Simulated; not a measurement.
# CuO (Cccm): further runs, part 2 of 2

Earlier steps stand in the parts before.

## (3) Projected density of states, PBE+U

File input.yaml:

```yaml
crystal:
  lattice:
    - [1.990968, -2.15355, 0.0]
    - [1.990968, 2.15355, 0.0]
    - [0.0, 0.0, 5.155928]
  atoms:
    - { symbol: Cu, position: [0.5, 0.0, 0.0] }
    - { symbol: Cu, position: [0.0, 0.5, 0.5] }
    - { symbol: O, position: [0.5, 0.5, 0.25] }
    - { symbol: O, position: [0.5, 0.5, 0.75] }
hamiltonian:
  xc: pbe
  pseudopotentials: { kind: paw }
  hubbard: { sites: [{ species: Cu, l: d, u_eff: 4.0 }] }
kpoints:
  mp_grid: { grid: [9, 9, 5] }
scf:
  occupations: { method: fermi_dirac, width: 0.05 }
  n_extra_bands: 10
output:
  forces: true
  stress: true
  eigenvalues: true
  dos: { projected: true, de: 0.05, nscf_kmesh: { grid: [14, 14, 8] } }
  write_density: true
  write_potential: true
  elf: true
  volumetric_format: npy
```

Potentials or basis: built-in PAW.

The run is started by

```sh
dft run input.yaml --threads 2 --pin off --max-ram 5632MiB --backend cpu --events-out ev --progress --plain --runs-dir out
```

Run time: 15 s. Hardware: 2 threads of Arm Neoverse V1, shared host; peak memory 0.6 GiB.

It converged, with:

```
Free energy                          : -14380.7594 eV
Pressure                             : 3.5 GPa
Band gap on the k mesh               : none (metal or under the smearing width)
Density of states at the Fermi level : 2.09 states/eV per cell
```

Stress tensor (GPa, compression positive):
```
3.61 0.00 0.00
0.00 3.09 0.00
0.00 0.00 3.75
```

Levels at points of the mesh, in eV from the Fermi level:
```
           k point  band 23  band 24  band 25  band 26  band 27  band 28
(0.00, 0.00, 0.00)    -2.58    -2.20     0.62     0.82     1.67     6.53
```

States per cell in windows of 1 eV (zero at the Fermi level; states under -8 eV left out):
```tsv
from (eV)	total	Cu 3d	O 2p	Cu 4s	O 2s
-8.0	0.66	0.21	0.39	0.05	0.00
-7.0	3.17	1.16	1.77	0.20	0.02
-6.0	5.06	2.43	2.50	0.07	0.02
-5.0	4.47	3.20	1.14	0.08	0.03
-4.0	8.24	7.41	0.67	0.10	0.03
-3.0	6.17	3.23	2.59	0.25	0.03
-2.0	0.47	0.29	0.15	0.01	0.02
-1.0	1.85	0.94	0.76	0.03	0.09
0.0	1.88	0.78	1.05	0.01	0.02
1.0	0.03	0.01	0.01	0.01	0.00
2.0	0.13	0.01	0.02	0.06	0.03
3.0	0.45	0.02	0.07	0.17	0.05
4.0	1.52	0.04	0.19	0.47	0.07
5.0	1.54	0.04	0.24	0.79	0.03
6.0	0.35	0.01	0.04	0.15	0.00
7.0	0.17	0.00	0.01	0.07	0.01
```

Eigenvalues of the final occupation matrices:
```
  site  spin  trace               eigenvalues
site 1     1   4.75  0.79 0.97 0.99 0.99 1.00
site 2     1   4.75  0.79 0.97 0.99 0.99 1.00
```

Caveat: the pressure holds a Pulay correction of +0.6 GPa for the finite cutoff; the run has no spin polarisation; U without spin polarisation on a metal has little footing.

## (4) Projected density of states, PBE+U

Edit input.yaml of step 3 so:

```diff
@@ -13,3 +13,3 @@
   pseudopotentials: { kind: paw }
-  hubbard: { sites: [{ species: Cu, l: d, u_eff: 4.0 }] }
+  hubbard: { sites: [{ species: Cu, l: d, u_eff: 5.0 }] }
 kpoints:
@@ -24,5 +24 @@
   dos: { projected: true, de: 0.05, nscf_kmesh: { grid: [14, 14, 8] } }
-  write_density: true
-  write_potential: true
-  elf: true
-  volumetric_format: npy
```

The run is started by

```sh
dft run input.yaml --threads 2 --pin off --max-ram 5632MiB --backend cpu --events-out ev --progress --plain --runs-dir out
```

Run time: 14 s. Hardware: 2 threads of Arm Neoverse V1, shared host; peak memory 0.56 GiB.

Results (log left out):

- Free energy: -14380.3466 eV
- Pressure: 4.1 GPa
- Band gap on the k mesh: none (metal or under the smearing width)
- Density of states at the Fermi level: 2.05 states/eV per cell

Stress tensor (GPa, compression positive):
```
4.09 0.00 0.00
0.00 3.71 0.00
0.00 0.00 4.50
```

Levels at points of the mesh, in eV from the Fermi level:
| k point | band 23 | band 24 | band 25 | band 26 | band 27 | band 28 |
| --- | --- | --- | --- | --- | --- | --- |
| (0.00, 0.00, 0.00) | -2.72 | -2.13 | 0.63 | 0.83 | 1.75 | 6.64 |

States per cell in windows of 1 eV (zero at the Fermi level; states under -8 eV left out):
| from (eV) | total | Cu 3d | O 2p | Cu 4s | O 2s |
| --- | --- | --- | --- | --- | --- |
| -8.0 | 0.70 | 0.25 | 0.40 | 0.05 | 0.01 |
| -7.0 | 3.26 | 1.35 | 1.70 | 0.18 | 0.02 |
| -6.0 | 5.23 | 2.77 | 2.33 | 0.07 | 0.02 |
| -5.0 | 6.61 | 5.57 | 0.90 | 0.09 | 0.03 |
| -4.0 | 6.31 | 5.20 | 0.91 | 0.13 | 0.04 |
| -3.0 | 5.77 | 2.62 | 2.81 | 0.24 | 0.03 |
| -2.0 | 0.37 | 0.22 | 0.12 | 0.00 | 0.02 |
| -1.0 | 1.80 | 0.89 | 0.76 | 0.03 | 0.09 |
| 0.0 | 1.91 | 0.77 | 1.09 | 0.01 | 0.02 |
| 1.0 | 0.03 | 0.01 | 0.01 | 0.00 | 0.00 |
| 2.0 | 0.11 | 0.01 | 0.01 | 0.06 | 0.03 |
| 3.0 | 0.39 | 0.02 | 0.06 | 0.16 | 0.05 |
| 4.0 | 1.52 | 0.04 | 0.19 | 0.47 | 0.07 |
| 5.0 | 1.43 | 0.03 | 0.23 | 0.74 | 0.03 |
| 6.0 | 0.52 | 0.01 | 0.07 | 0.25 | 0.00 |
| 7.0 | 0.14 | 0.00 | 0.01 | 0.06 | 0.01 |

Eigenvalues of the final occupation matrices:
| site | spin | trace | eigenvalues |
| --- | --- | --- | --- |
| site 1 | 1 | 4.76 | 0.80 0.97 0.99 0.99 1.00 |
| site 2 | 1 | 4.76 | 0.80 0.97 0.99 0.99 1.00 |

Caveat: the pressure holds a Pulay correction of +0.7 GPa for the finite cutoff; the run has no spin polarisation; U without spin polarisation on a metal has little footing.

## (5) Projected density of states, PBE+U

Edit input.yaml of step 4 so:

```diff
@@ -13,3 +13,3 @@
   pseudopotentials: { kind: paw }
-  hubbard: { sites: [{ species: Cu, l: d, u_eff: 5.0 }] }
+  hubbard: { sites: [{ species: Cu, l: d, u_eff: 6.0 }] }
 kpoints:
```

The run is started by

```sh
dft run input.yaml --threads 2 --pin off --max-ram 5632MiB --backend cpu --events-out ev --progress --plain --runs-dir out
```

Wall time 14 s (2 threads of Arm Neoverse V1, shared host); peak memory 0.56 GiB.

Results (log left out):

```yaml
Free_energy: -14379.9485 eV
Pressure: 4.7 GPa
Band_gap_on_the_k_mesh: none (metal or under the smearing width)
Density_of_states_at_the_Fermi_level: 2.01 states/eV per cell
```

Stress tensor (GPa, compression positive):
```
4.60 0.00 0.00
0.00 4.36 0.00
0.00 0.00 5.28
```

Levels at points of the mesh, in eV from the Fermi level:
```tsv
k point	band 23	band 24	band 25	band 26	band 27	band 28
(0.00, 0.00, 0.00)	-2.85	-2.05	0.63	0.84	1.83	6.76
```

States per cell in windows of 1 eV (zero at the Fermi level; states under -8 eV left out):
```tsv
from (eV)	total	Cu 3d	O 2p	Cu 4s	O 2s
-8.0	0.95	0.39	0.50	0.05	0.01
-7.0	3.58	1.71	1.68	0.15	0.02
-6.0	5.32	3.19	2.01	0.07	0.02
-5.0	9.17	8.34	0.69	0.09	0.03
-4.0	3.92	2.35	1.29	0.19	0.05
-3.0	5.00	1.89	2.84	0.19	0.02
-2.0	0.32	0.20	0.09	0.00	0.02
-1.0	1.83	0.86	0.82	0.03	0.09
0.0	1.84	0.71	1.08	0.01	0.02
1.0	0.02	0.01	0.01	0.00	0.00
2.0	0.10	0.01	0.01	0.05	0.03
3.0	0.37	0.02	0.05	0.15	0.05
4.0	1.50	0.03	0.19	0.46	0.07
5.0	1.35	0.03	0.21	0.69	0.03
6.0	0.65	0.01	0.09	0.32	0.00
7.0	0.13	0.00	0.01	0.06	0.01
```

Eigenvalues of the final occupation matrices:
```csv
site,spin,trace,eigenvalues
site 1,1,4.77,0.81 0.97 0.99 1.00 1.00
site 2,1,4.77,0.81 0.97 0.99 1.00 1.00
```

Caveat: the pressure holds a Pulay correction of +0.7 GPa for the finite cutoff; the run has no spin polarisation; U without spin polarisation on a metal has little footing.

## (6) Projected density of states, PBE+U

Edit input.yaml of step 5 so:

```diff
@@ -13,3 +13,3 @@
   pseudopotentials: { kind: paw }
-  hubbard: { sites: [{ species: Cu, l: d, u_eff: 6.0 }] }
+  hubbard: { sites: [{ species: Cu, l: d, u_eff: 8.0 }] }
 kpoints:
```

Potentials or basis: built-in PAW.

The run is started by

```sh
dft run input.yaml --threads 2 --pin off --max-ram 5632MiB --backend cpu --events-out ev --progress --plain --runs-dir out
```

Wall time 14 s (2 threads of Arm Neoverse V1, shared host); peak memory 0.56 GiB.

Results (log left out):

```yaml
Free_energy: -14379.1959 eV
Pressure: 6.2 GPa
Band_gap_on_the_k_mesh: none (metal or under the smearing width)
Density_of_states_at_the_Fermi_level: 1.92 states/eV per cell
```

Stress tensor (GPa, compression positive):
```
5.77 0.00 0.00
0.00 5.80 0.00
0.00 0.00 6.98
```

Levels at points of the mesh, in eV from the Fermi level:
```csv
k point,band 21,band 22,band 23,band 24,band 25,band 26,band 27,band 28,band 29,band 30
"(0.00, 0.00, 0.00)",-3.06,-2.81,-2.79,-1.89,0.65,0.86,2.02,6.99,8.12,14.33
```

States per cell in windows of 1 eV (zero at the Fermi level; states under -8 eV left out):
```tsv
from (eV)	total	Cu 3d	O 2p	Cu 4s	O 2s
-8.0	1.22	0.62	0.54	0.05	0.01
-7.0	4.05	2.41	1.51	0.11	0.01
-6.0	6.50	4.88	1.50	0.09	0.02
-5.0	7.75	7.13	0.51	0.05	0.04
-4.0	3.54	1.66	1.55	0.24	0.05
-3.0	4.68	1.30	3.12	0.18	0.02
-2.0	0.47	0.19	0.25	0.00	0.02
-1.0	1.64	0.72	0.78	0.03	0.08
0.0	2.02	0.72	1.24	0.01	0.02
1.0	0.07	0.02	0.04	0.00	0.00
2.0	0.06	0.00	0.01	0.03	0.02
3.0	0.25	0.01	0.04	0.11	0.04
4.0	0.93	0.02	0.13	0.34	0.07
5.0	1.22	0.02	0.16	0.43	0.04
6.0	1.45	0.03	0.21	0.76	0.02
7.0	0.13	0.00	0.01	0.05	0.00
```

Eigenvalues of the final occupation matrices:
```csv
site,spin,trace,eigenvalues
site 1,1,4.79,0.82 0.98 0.99 1.00 1.00
site 2,1,4.79,0.82 0.98 0.99 1.00 1.00
```

Caveat: the pressure holds a Pulay correction of +0.7 GPa for the finite cutoff; the run has no spin polarisation; U without spin polarisation on a metal has little footing.

## (7) Summary

| U | gap on the mesh (eV) | pressure (GPa) |
| --- | --- | --- |
| Cu d U = 3 eV | none | 2.9 |
| Cu d U = 4 eV | none | 3.5 |
| Cu d U = 5 eV | none | 4.1 |
| Cu d U = 6 eV | none | 4.7 |
| Cu d U = 8 eV | none | 6.2 |

Alike in all rows: task projected density of states; level PBE+U; potentials or basis built-in PAW; no spin polarisation; cell as given; k mesh 9 × 9 × 5; cutoff (eV) 420; smearing fermi-dirac 0.05 eV.

Every run on the cell as given and a fine mesh finds a metal.

Caveats: the run has no spin polarisation; U without spin polarisation on a metal has little footing.

Total energies depend on the potentials used, so only differences within one code and one set of settings carry meaning.
